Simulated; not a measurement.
Debugging a convergence test of the plane-wave cutoff of ZrSeS, space group P3m1 (Python API).

`ecut_zrses.py`
```python
# -*- coding: utf-8 -*-
"""Convergence of ZrSeS with the plane-wave cutoff."""

from dataclasses import dataclass

import dft as az
from tabulate import tabulate


@dataclass(frozen=True)
class Settings:
    mesh: tuple[int, ...] = (4.5, 4, 4)
    filling: str = "fixed"


cfg = Settings()

system = (
    az.Lattice.from_parameters(3.750024, 3.750024, 6.234821, alpha=90.0, beta=90.0, gamma=120.0)
    .atom("Zr", (2 / 3, 1 / 3, 0.01251))
    .atom("Se", (1 / 3, 2 / 3, 0.753378))
    .atom("S", (0.0, 0.0, 0.234112))
)

model = system.calculation().functional(az.Functional.PBESOL).kpoints(*cfg.mesh).occupations(cfg.filling)

rows = []
for value in [300, 375, 450, 525, 600]:
    report = model.basis(value).run(threads=1, backend="cpu").report
    rows.append((value, report["free_energy_ev"] / len(report["lattice"]["sites"]), report["n_iterations"], report["n_pw"]))

print(tabulate(rows, headers=["cutoff (eV)", "F/atom (eV)", "iterations", "plane waves"], floatfmt=".4f", tablefmt="plain"))

# differences from the last row
for row in rows[:-1]:
    shift = 1000 * (row[1] - rows[-1][1])
    print(f"{row[0]}: {shift:+.2f} meV/atom" + ("  (within 2 meV)" if abs(shift) < 2 else ""))
```

```console
$ python ecut_zrses.py
Traceback (most recent call last):
  File "ecut_zrses.py", line 25, in <module>
    model = system.calculation().functional(az.Functional.PBESOL).kpoints(*cfg.mesh).occupations(cfg.filling)
            ~~~~~~~~~~~~~~~~~~~~~~~~~~~~~~~~~~~~~~~~~~~~~~~~~~~~~~~~~~~~~^^^^^^^^^^^
  ...
dft.errors.InputError: .kpoints: mesh[0] is a whole number (an int, never a float), got 4.5
```
(Library frames cut from the traceback.)

What is wrong, and how is it mended?

The fault: a mesh division isn't a whole number. Mended:

```diff
--- before
+++ after
@@ -11,3 +11,3 @@
 class Settings:
-    mesh: tuple[int, ...] = (4.5, 4, 4)
+    mesh: tuple[int, ...] = (6, 6, 4)
     filling: str = "fixed"
```

The mended script runs so:

Output of `python ecut_zrses.py`:
```text
DeckWarning: basis.ecutwfc = 300 eV is below the records' recommended 420 eV, and the density's cutoff is lower with it unless basis.ecutrho_ratio is high enough to keep the records' density cutoff: compare with a run at a higher cutoff
DeckWarning: basis.ecutwfc = 375 eV is below the records' recommended 420 eV, and the density's cutoff is lower with it unless basis.ecutrho_ratio is high enough to keep the records' density cutoff: compare with a run at a higher cutoff
  cutoff (eV)    F/atom (eV)    iterations    plane waves
          300     -3480.6719             7            893
          375     -3480.6923             7           1273
          450     -3480.6931             7           1677
          525     -3480.6933             7           2045
          600     -3480.6934             7           2563
300: +21.55 meV/atom
375: +1.15 meV/atom  (within 2 meV)
450: +0.27 meV/atom  (within 2 meV)
525: +0.07 meV/atom  (within 2 meV)
```
(Warnings from the package without file and line.)

What to keep in mind:
- No spin polarisation was allowed.
- The structure comes from a database of computed cells and needn't be a stable or known phase.
- Shifts are counted from the last row, which is itself no proven limit.
- Hardware and time: 10 s on 1 thread of Intel(R) Xeon(R) Platinum 8488C (Sapphire Rapids), on a shared host, peak memory 0.45 GiB.
